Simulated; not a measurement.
# BaMn2As2 (I4/mmm): equation of state

How stiff is BaMn2As2 in PBEsol, and what volume does it want? The cell is scaled to several volumes.

Program: an electronic-structure code. These are calculated values, not measurements. Logs are shortened: lines on timing, memory, paths and dates and some standing lists are left out, and cuts for length are marked.

## Step 1: The crystal as given

The structure is tetragonal, space group I4/mmm (No. 139). Conventional cell: a = 4.264 Å, b = 4.264 Å, c = 13.381 Å, α = 90.00°, β = 90.00°, γ = 90.00°. Around Ba (site symmetry 4/mmm) lie 8 As at 3.54 Å and 8 Mn at 3.97 Å. As (site symmetry 4mm) has 4 Mn at 2.61 Å as nearest neighbours. Around Mn (site symmetry -4m2) lie 4 As at 2.61 Å.

The cell is a database's computed one.

## Step 2: Single point, PBEsol, collinear spin, ferromagnetic start, 22.87 Å³/atom (volume scaled by 0.94)

The input, input.yaml:

```yaml
crystal:
  lattice:
    - [-2.0883206095, 2.0883206095, 6.5539066803]
    - [2.0883206095, -2.0883206095, 6.5539066803]
    - [2.0883206095, 2.0883206095, -6.5539066803]
  atoms:
    - { symbol: Ba, position: [0.0, 0.0, 0.0] }
    - { symbol: As, position: [0.36192328, 0.36192328, 0.0] }
    - { symbol: As, position: [0.63807672, 0.63807672, 0.0] }
    - { symbol: Mn, position: [0.25, 0.75, 0.5], spin: 4.0 }
    - { symbol: Mn, position: [0.75, 0.25, 0.5], spin: 4.0 }
hamiltonian:
  xc: pbesol
  pseudopotentials: { kind: paw }
magnetization:
  spin_polarized: true
kpoints:
  mp_grid: { grid: [9, 9, 9] }
scf:
  occupations: { method: fermi_dirac, width: 0.05 }
output:
  forces: true
  stress: true
  eigenvalues: true
```

Potentials or basis: built-in PAW.

Run with:

```console
dft run input.yaml --threads 2 --pin off --max-ram 5632MiB --backend cpu --events-out ev --progress --plain --runs-dir out
```

The log of the run:

```text
Warning: RAYON_NUM_THREADS=2 ignored (pool sized by the plan → 2); use --threads N
basis.fft_grid_basis auto: the FFT boxes are laid along the combinations [[1, 0, 1], [0, 1, 1], [0, 0, 1]] of the cell's own vectors, 4.177, 4.177 and 7.189 Å long. The dense box has 30×30×50 points. Along the cell's own vectors, as sized, it would have 50×50×50, 2.78 times as many. Of the 16 symmetry operations that the crystal satisfies within crystal.symmetry.tolerance (time reversal apart; of a slab, those that keep its plane) the dense box along the cell's own vectors carries 16, and the one as laid loses 12 of those. basis.fft_grid_basis: typed keeps the cell's own vectors: state it where this run's energies or levels are differenced outside the engine with another run's, or held beside a run that keeps those vectors.
Engine: dft, x86_64-unknown-linux-gnu
Pseudopotentials: kind: paw
Pseudopotential: Ba, paw, valence charge 10, recommended cutoff 420 eV (normal), Ba.paw
Pseudopotential: As, paw, valence charge 15, recommended cutoff 420 eV (normal), As.paw
Pseudopotential: Mn, paw, valence charge 15, recommended cutoff 420 eV (normal), Mn.paw
Functional definition: PBEsol
  exchange = pbesol_x
  correlation = pbesol_c
Crystal: 5 atoms, lattice volume = 114.329 Å³
Basis set: ecut = 420 eV, 2201 PW (Γ), FFT grids on a1+a3, a2+a3, a3, exchange–correlation on 60×60×100 points (8 copies of the dense FFT grid, shifted against one another)
Bands: 47, of which v1, the nominal top of the filled ones, is band 35 counted from 1 (34 counted from 0)
Symmetry: 16 space group operations
Space group: I4/mmm (ITA 139), of the structure as read, at distance tolerance 4.9e-5 Å
Magnetic group: BNS 139.531 (UNI 1191), of the structure as read, at distance tolerance 4.9e-5 Å
k-points: 75 of 729
Non-local potential: Ba, projectors of the file, l = 0: 3, l = 1: 2, l = 2: 2, l = 3: 2
Non-local potential: As, projectors of the file, l = 0: 2, l = 1: 2, l = 2: 3, l = 3: 1
Non-local potential: Mn, projectors of the file, l = 0: 3, l = 1: 2, l = 2: 3, l = 3: 1
PAW form: soft (Blöchl's): semilocal exchange-correlation on the pseudo side does not see the compensation charge
PAW frozen core: Ba, regenerated for the run's functional, and the local potential with it (the file was generated under x = pbe(κ = 0.804, μ = 0.2195149727645171), c = pbe(β = 0.06672455060314922))
PAW frozen core: As, regenerated for the run's functional, and the local potential with it (the file was generated under x = pbe(κ = 0.804, μ = 0.2195149727645171), c = pbe(β = 0.06672455060314922))
PAW frozen core: Mn, regenerated for the run's functional, and the local potential with it (the file was generated under x = pbe(κ = 0.804, μ = 0.2195149727645171), c = pbe(β = 0.06672455060314922))
PAW one-centre angular grid: Ba, 194 points (default); XC on 64 Gauss nodes
PAW one-centre angular grid: As, 590 points (default); XC on 64 Gauss nodes
PAW one-centre angular grid: Mn, 590 points (default); XC on 64 Gauss nodes
[... 25 lines left out ...]
Magnetization: 7.0513 μB (38.5256 up, 31.4744 down)
Absolute magnetization: 7.5335 μB (∫|ρ↑−ρ↓|, with the PAW one-centre terms)
Spin contamination: 0.2534 ħ² per cell (⟨S²⟩ above its minimum at these occupations)
Per-site moments (μB) at R_I (Å): [(0.03372363690516487, 1.428813637814831), (-0.07529672275109477, 1.0527542914103387), (-0.0752967227510948, 1.0527542914103383), (3.3185710887767077, 1.0527542914103383), (3.3185710887767077, 1.0527542914103383)]
Free energy (F): -23228.362480 eV
Harris-Foulkes:  -23228.362480 eV  (|F-HF|=1.13e-8)
Internal energy: -23228.321237 eV  (E = F + TS)
E sigma→0 (E₀):  -23228.341858 eV
Entropy (-TS):   -0.041243 eV (-8.249 meV/atom)
Fermi energy:    10.922803 eV
--- Per-component energies (eV) ---
  E_band       = -1061.802059
  E_kinetic    = 979.337270
  E_local      = -9856.759257  (includes V_loc(G=0)·N_el)
  E_nonlocal   = -779.653142
  E_hartree    = 4679.790955
  E_xc         = -546.867307
  E_vxc        = -580.239179  (∫ρ·V_xc dr)
  E_paw        = -11276.044611  (= ΣΔE_a)
  E_vpaw       = -184.060172  (= ΣTr[D̂ρ^β])
  E_aug_tail   = -0.000008  (compensation charges beyond the density's cutoff)
  E_ewald      = -6430.548727
  E_core_change = 2.423591  (= ΣΔE_core)
  E_smearing   = -0.041243  (= −TS)
  E_closure    = 0.000000  (closes the sum)
  Σ components = -23228.362480   (vs F -23228.362480, Δ=0.00e0)
--- Forces (eV/Å), atoms counted from 1 ---
  atom   1  Ba    -0.00000000     0.00000000    -0.00000000
  atom   2  As     0.00000000    -0.00000000    -0.79985374
  atom   3  As     0.00000000    -0.00000000     0.79985374
  atom   4  Mn    -0.00000000    -0.00000000     0.00000000
  atom   5  Mn     0.00000000     0.00000000     0.00000000
  max |Σ_I F_I| component: 1.11e-16 eV/Å
--- Stress (GPa, compression-positive) ---
       -5.542964       0.000000       0.000000
        0.000000      -5.542964       0.000000
       -0.000000      -0.000000      -5.813626
  P = ⅓ Tr σ = -5.6332 GPa (-56.332 kbar)
--- Band table (eV; the first three rows and the last of 150) ---
  k-point 0 ↑: bands = ["-69.6696", "-69.6591", "-38.7247", "-38.7124", "-38.4838", "-38.4838", "-38.4247", "-38.4247", "-24.3809", "-24.3809", "-24.3803", "-24.3803", "-24.3762", "-24.3742", "-24.3656", "-24.3647", "-24.3545", "-24.3541", "-17.0220", "-2.4350", "-2.0979", "-2.0979", "-0.7910", "0.6791", "5.7038", "7.2066", "7.2174", "7.2174", "7.8559", "8.1483", "8.1483", "8.7031", "8.7134", "9.4713", "9.7095", "9.7095", "10.1415", "11.2240", "12.1054", "12.1054", "12.4917", "12.6345", "14.3133", "14.5749", "14.6195", "15.5234", "15.7683"]
  k-point 1 ↑: bands = ["-69.6690", "-69.6597", "-38.7240", "-38.7131", "-38.4846", "-38.4763", "-38.4325", "-38.4241", "-24.3810", "-24.3809", "-24.3805", "-24.3803", "-24.3762", "-24.3742", "-24.3654", "-24.3646", "-24.3545", "-24.3541", "-17.0134", "-2.3857", "-2.2480", "-2.1543", "-0.5589", "0.6230", "5.9121", "6.9818", "7.2839", "7.2956", "7.7547", "7.9446", "8.1740", "8.7297", "8.7505", "9.3727", "9.3777", "9.5402", "10.2890", "10.9489", "11.2617", "12.3639", "12.6542", "13.4379", "14.4585", "14.7187", "15.0064", "15.5547", "15.7369"]
  k-point 2 ↑: bands = ["-69.6674", "-69.6612", "-38.7221", "-38.7149", "-38.4867", "-38.4572", "-38.4521", "-38.4224", "-24.3813", "-24.3809", "-24.3808", "-24.3804", "-24.3761", "-24.3740", "-24.3650", "-24.3645", "-24.3545", "-24.3543", "-16.9919", "-2.4647", "-2.2931", "-2.2710", "-0.1386", "0.5245", "6.0952", "6.8341", "6.9545", "7.4727", "7.5750", "8.0986", "8.1356", "8.6463", "8.6652", "9.1108", "9.1561", "9.1592", "10.3296", "10.5453", "10.7896", "11.9339", "13.4743", "13.7077", "14.1949", "15.1132", "15.1548", "15.3089", "16.1173"]
  k-point 74 ↓: bands = ["-66.0619", "-66.0506", "-35.0828", "-35.0686", "-34.9940", "-34.9939", "-34.9294", "-34.9292", "-24.3940", "-24.3939", "-24.3935", "-24.3934", "-24.3908", "-24.3887", "-24.3784", "-24.3773", "-24.3721", "-24.3718", "-17.0012", "-2.5166", "-2.1658", "-2.0535", "-0.0148", "0.1055", "7.2681", "7.5736", "8.4709", "8.4948", "8.6453", "8.8491", "10.4019", "10.5545", "11.0088", "12.0953", "12.3969", "12.4698", "12.7272", "13.0191", "13.2834", "13.3962", "13.6786", "14.7096", "14.9260", "15.0560", "15.0770", "15.7378", "15.9831"]
```

Wall time 35 s (2 threads of Intel Xeon Platinum 8259CL at 2.50GHz (Skylake/Cascade Lake), shared host); peak memory 0.89 GiB.

What came out:

- Free energy: -23228.3625 eV
- Pressure: -5.6 GPa
- Largest force: 0.800 eV/Å
- Band gap on the k mesh: none (metal or under the smearing width)
- Net moment: 7.05 μB per cell
- Absolute moment: 7.53 μB per cell
- Site moments: Ba +0.03; As -0.08; Mn +3.32 μB

Caveat: the magnetic or orbital state may not be the lowest; only a ferromagnetic start was run, and an antiferromagnetic order may lie lower in energy; the PAW data sets come from PBE, with cores solved anew for the run's functional, which leaves a small shift of forces and pressure.

## Step 3: Single point, PBEsol, collinear spin, ferromagnetic start, 23.35 Å³/atom (volume scaled by 0.96)

Changes to input.yaml since step 2:

```diff
@@ -2,5 +2,5 @@
   lattice:
-    - [-2.0883206095, 2.0883206095, 6.5539066803]
-    - [2.0883206095, -2.0883206095, 6.5539066803]
-    - [2.0883206095, 2.0883206095, -6.5539066803]
+    - [-2.1030275772, 2.1030275772, 6.6000624734]
+    - [2.1030275772, -2.1030275772, 6.6000624734]
+    - [2.1030275772, 2.1030275772, -6.6000624734]
   atoms:
@@ -24 +24,5 @@
   eigenvalues: true
+  write_density: true
+  write_potential: true
+  elf: true
+  volumetric_format: npy
```

Potentials or basis: built-in PAW.

Run with:

```console
dft run input.yaml --threads 2 --pin off --max-ram 5632MiB --backend cpu --events-out ev --progress --plain --runs-dir out
```

Wall time 44 s (2 threads of Intel Xeon Platinum 8259CL at 2.50GHz (Skylake/Cascade Lake), shared host); peak memory 0.92 GiB.

The run converged. Its results:

| Item | Value |
| --- | --- |
| Free energy | -23228.2738 eV |
| Pressure | -6.1 GPa |
| Largest force | 0.787 eV/Å |
| Band gap on the k mesh | none (metal or under the smearing width) |
| Net moment | 7.33 μB per cell |
| Absolute moment | 7.78 μB per cell |
| Site moments | Ba +0.04; As -0.07; Mn +3.43 μB |

Caveat: the magnetic or orbital state may not be the lowest; only a ferromagnetic start was run, and an antiferromagnetic order may lie lower in energy; the PAW data sets come from PBE, with cores solved anew for the run's functional, which leaves a small shift of forces and pressure.

## Step 4: Single point, PBEsol, collinear spin, ferromagnetic start, 23.84 Å³/atom (volume scaled by 0.98)

Changes to input.yaml since step 3:

```diff
@@ -2,5 +2,5 @@
   lattice:
-    - [-2.1030275772, 2.1030275772, 6.6000624734]
-    - [2.1030275772, -2.1030275772, 6.6000624734]
-    - [2.1030275772, 2.1030275772, -6.6000624734]
+    - [-2.117531674, 2.117531674, 6.645581584]
+    - [2.117531674, -2.117531674, 6.645581584]
+    - [2.117531674, 2.117531674, -6.645581584]
   atoms:
@@ -24,5 +24 @@
   eigenvalues: true
-  write_density: true
-  write_potential: true
-  elf: true
-  volumetric_format: npy
```

Run with:

```console
dft run input.yaml --threads 2 --pin off --max-ram 5632MiB --backend cpu --events-out ev --progress --plain --runs-dir out
```

Wall time 37 s (2 threads of Intel Xeon Platinum 8259CL at 2.50GHz (Skylake/Cascade Lake), shared host); peak memory 0.9 GiB.

It converged, with:

```
Free energy            : -23228.1786 eV
Pressure               : -6.5 GPa
Largest force          : 0.782 eV/Å
Band gap on the k mesh : none (metal or under the smearing width)
Net moment             : 7.57 μB per cell
Absolute moment        : 7.98 μB per cell
Site moments           : Ba +0.05; As -0.07; Mn +3.52 μB
```

Caveat: the magnetic or orbital state may not be the lowest; only a ferromagnetic start was run, and an antiferromagnetic order may lie lower in energy; the PAW data sets come from PBE, with cores solved anew for the run's functional, which leaves a small shift of forces and pressure.

## Step 5: Single point, PBEsol, collinear spin, ferromagnetic start, 24.33 Å³/atom

Changes to input.yaml since step 4:

```diff
@@ -2,5 +2,5 @@
   lattice:
-    - [-2.117531674, 2.117531674, 6.645581584]
-    - [2.117531674, -2.117531674, 6.645581584]
-    - [2.117531674, 2.117531674, -6.645581584]
+    - [-2.1318397545, 2.1318397545, 6.6904855244]
+    - [2.1318397545, -2.1318397545, 6.6904855244]
+    - [2.1318397545, 2.1318397545, -6.6904855244]
   atoms:
```

Run with:

```console
dft run input.yaml --threads 2 --pin off --max-ram 5632MiB --backend cpu --events-out ev --progress --plain --runs-dir out
```

Run time: 35 s. Hardware: 2 threads of Intel Xeon Platinum 8259CL at 2.50GHz (Skylake/Cascade Lake), shared host; peak memory 0.92 GiB.

The run converged. Its results:

| Quantity | Value |
| --- | --- |
| Free energy | -23228.0769 eV |
| Pressure | -6.9 GPa |
| Largest force | 0.776 eV/Å |
| Band gap on the k mesh | none (metal or under the smearing width) |
| Net moment | 7.78 μB per cell |
| Absolute moment | 8.17 μB per cell |
| Site moments | Ba +0.05; As -0.06; Mn +3.60 μB |

Caveat: the magnetic or orbital state may not be the lowest; only a ferromagnetic start was run, and an antiferromagnetic order may lie lower in energy; the PAW data sets come from PBE, with cores solved anew for the run's functional, which leaves a small shift of forces and pressure.

## Step 6: Single point, PBEsol, collinear spin, ferromagnetic start, 24.81 Å³/atom (volume scaled by 1.02)

Changes to input.yaml since step 5:

```diff
@@ -2,5 +2,5 @@
   lattice:
-    - [-2.1318397545, 2.1318397545, 6.6904855244]
-    - [2.1318397545, -2.1318397545, 6.6904855244]
-    - [2.1318397545, 2.1318397545, -6.6904855244]
+    - [-2.14595831, 2.14595831, 6.7347946668]
+    - [2.14595831, -2.14595831, 6.7347946668]
+    - [2.14595831, 2.14595831, -6.7347946668]
   atoms:
@@ -24 +24,5 @@
   eigenvalues: true
+  write_density: true
+  write_potential: true
+  elf: true
+  volumetric_format: npy
```

Potentials or basis: built-in PAW.

Run with:

```console
dft run input.yaml --threads 2 --pin off --max-ram 5632MiB --backend cpu --events-out ev --progress --plain --runs-dir out
```

Wall time 46 s (2 threads of Intel Xeon Platinum 8259CL at 2.50GHz (Skylake/Cascade Lake), shared host); peak memory 0.95 GiB.

Results (log left out):

| Item | Value |
| --- | --- |
| Free energy | -23227.9694 eV |
| Pressure | -7.3 GPa |
| Largest force | 0.770 eV/Å |
| Band gap on the k mesh | none (metal or under the smearing width) |
| Net moment | 7.98 μB per cell |
| Absolute moment | 8.34 μB per cell |
| Site moments | Ba +0.06; As -0.06; Mn +3.68 μB |

Caveat: the magnetic or orbital state may not be the lowest; only a ferromagnetic start was run, and an antiferromagnetic order may lie lower in energy; the PAW data sets come from PBE, with cores solved anew for the run's functional, which leaves a small shift of forces and pressure.

## Step 7: Single point, PBEsol, collinear spin, ferromagnetic start, 25.30 Å³/atom (volume scaled by 1.04)

Changes to input.yaml since step 6:

```diff
@@ -2,5 +2,5 @@
   lattice:
-    - [-2.14595831, 2.14595831, 6.7347946668]
-    - [2.14595831, -2.14595831, 6.7347946668]
-    - [2.14595831, 2.14595831, -6.7347946668]
+    - [-2.1598934947, 2.1598934947, 6.7785283252]
+    - [2.1598934947, -2.1598934947, 6.7785283252]
+    - [2.1598934947, 2.1598934947, -6.7785283252]
   atoms:
```

Run with:

```console
dft run input.yaml --threads 2 --pin off --max-ram 5632MiB --backend cpu --events-out ev --progress --plain --runs-dir out
```

Wall time 46 s (2 threads of Intel Xeon Platinum 8259CL at 2.50GHz (Skylake/Cascade Lake), shared host); peak memory 0.96 GiB.

The run converged. Its results:

* Free energy: -23227.8569 eV
* Pressure: -7.6 GPa
* Largest force: 0.765 eV/Å
* Band gap on the k mesh: none (metal or under the smearing width)
* Net moment: 8.18 μB per cell
* Absolute moment: 8.50 μB per cell
* Site moments: Ba +0.06; As -0.05; Mn +3.75 μB

Caveat: the magnetic or orbital state may not be the lowest; only a ferromagnetic start was run, and an antiferromagnetic order may lie lower in energy; the PAW data sets come from PBE, with cores solved anew for the run's functional, which leaves a small shift of forces and pressure.

## Step 8: Single point, PBEsol, collinear spin, ferromagnetic start, 25.78 Å³/atom (volume scaled by 1.06)

Changes to input.yaml since step 7:

```diff
@@ -2,5 +2,5 @@
   lattice:
-    - [-2.1598934947, 2.1598934947, 6.7785283252]
-    - [2.1598934947, -2.1598934947, 6.7785283252]
-    - [2.1598934947, 2.1598934947, -6.7785283252]
+    - [-2.173651149, 2.173651149, 6.8217048289]
+    - [2.173651149, -2.173651149, 6.8217048289]
+    - [2.173651149, 2.173651149, -6.8217048289]
   atoms:
@@ -24,5 +24 @@
   eigenvalues: true
-  write_density: true
-  write_potential: true
-  elf: true
-  volumetric_format: npy
```

Run with:

```console
dft run input.yaml --threads 2 --pin off --max-ram 5632MiB --backend cpu --events-out ev --progress --plain --runs-dir out
```

Wall time 37 s (2 threads of Intel Xeon Platinum 8259CL at 2.50GHz (Skylake/Cascade Lake), shared host); peak memory 0.95 GiB.

It converged, with:

* Free energy: -23227.7399 eV
* Pressure: -7.9 GPa
* Largest force: 0.767 eV/Å
* Band gap on the k mesh: none (metal or under the smearing width)
* Net moment: 8.35 μB per cell
* Absolute moment: 8.64 μB per cell
* Site moments: Ba +0.06; As -0.05; Mn +3.81 μB

Caveat: the magnetic or orbital state may not be the lowest; only a ferromagnetic start was run, and an antiferromagnetic order may lie lower in energy; the PAW data sets come from PBE, with cores solved anew for the run's functional, which leaves a small shift of forces and pressure.

## Step 9: Equation of state, PBEsol, collinear spin, ferromagnetic start

Potentials or basis: built-in PAW.

No new run: the results of the series are fitted here.

What came out:

```
Equilibrium volume : outside the volumes run
```

Energy against volume, from the lowest point:
| volume (Å³/atom) | energy (meV/atom) |
| --- | --- |
| 22.866 | 0.00 |
| 23.352 | 17.73 |
| 23.839 | 36.78 |
| 24.325 | 57.12 |
| 24.812 | 78.62 |
| 25.298 | 101.11 |
| 25.785 | 124.51 |
